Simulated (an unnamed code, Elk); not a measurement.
**Core levels of PbS**

```
CELL_PARAMETERS angstrom
0.00000 2.96500 2.96500
2.96500 0.00000 2.96500
2.96500 2.96500 0.00000
ATOMIC_POSITIONS crystal
Pb 0.00000 0.00000 0.00000
S 0.50000 0.50000 0.50000
```

Atoms are numbered in the order listed.

The cell is COD entry 9000001, as deposited and not checked against the literature; nothing was relaxed.

Theory: DFT, PBE, all-electron APW+lo, Dirac cores, scalar-relativistic bands in Elk 11.2.3 with local patches.

Numerical set-up: a Γ-centred 8×8×8 k mesh, Fermi–Dirac smearing of 0.0272 eV, R·Kmax = 8 on the mean sphere radius, lmax = 10, no spin polarisation; local orbitals for empty d or f shells were added to the species files; the unnamed code's LAPW agrees with Elk's plain run of this crystal within 0.15 eV in the gap (where the two part, Elk's levels and gaps are left out).

Levels are Kohn–Sham eigenvalues in eV below the valence-band top. Cores are solved by the Dirac equation on point nuclei, without Breit or QED terms; the bands are scalar-relativistic. These are initial-state values: measured binding energies are usually larger (except deep s levels of the heaviest atoms), while splittings and shifts carry over better.

Pb1 (sphere radius 2.80 bohr, 80.19 e inside): 1s 87977.5, 2s 15718.1, 2p1/2 15092.2, 2p3/2 12902.2, 3s 3769.3, 3p1/2 3487.4, 3p3/2 2998.7, 3d3/2 2536.2, 3d5/2 2432.3, 4s 849.95, 4p1/2 727.98, 4p3/2 608.37, 4d3/2 409.99, 4d5/2 387.67, 4f5/2 130.89, 4f7/2 125.86, 5s 139.35, 5p1/2 97.78, 5p3/2 75.45
S2 (sphere radius 2.20 bohr, 14.48 e inside): 1s 2399.2, 2s 205.26, 2p1/2 150.88, 2p3/2 149.62

Task: What are the spin–orbit splittings of the core shells of S2?

Result: 2p 1.3 eV.

Shifts from these values (positive: deeper below the valence-band top) under changes of the run:

| change | Pb1 1s (eV) | Pb1 5p3/2 (eV) | S2 1s (eV) | S2 2p3/2 (eV) |
| --- | --- | --- | --- | --- |
| volume scaled by 0.94 | +0.15 | +0.18 | +0.31 | +0.33 |
| volume scaled by 0.98 | +0.04 | +0.05 | +0.10 | +0.10 |
| volume scaled by 1.01 | -0.02 | -0.03 | -0.05 | -0.05 |
| volume scaled by 1.04 | -0.07 | -0.09 | -0.17 | -0.19 |
| volume scaled by 0.96 | +0.10 | +0.11 | +0.20 | +0.21 |
| volume scaled by 0.99 | +0.02 | +0.03 | +0.05 | +0.05 |
| volume scaled by 1.02 | -0.04 | -0.05 | -0.09 | -0.10 |
| volume scaled by 1.06 | -0.10 | -0.12 | -0.25 | -0.27 |

Wall-clock times with 2 atoms in the input: unnamed code, 18 s, on one thread of Arm Neoverse N1 or Intel Xeon 6975P-C (Granite Rapids), where recorded. Some hosts were shared with other jobs. The unnamed code was a development build.
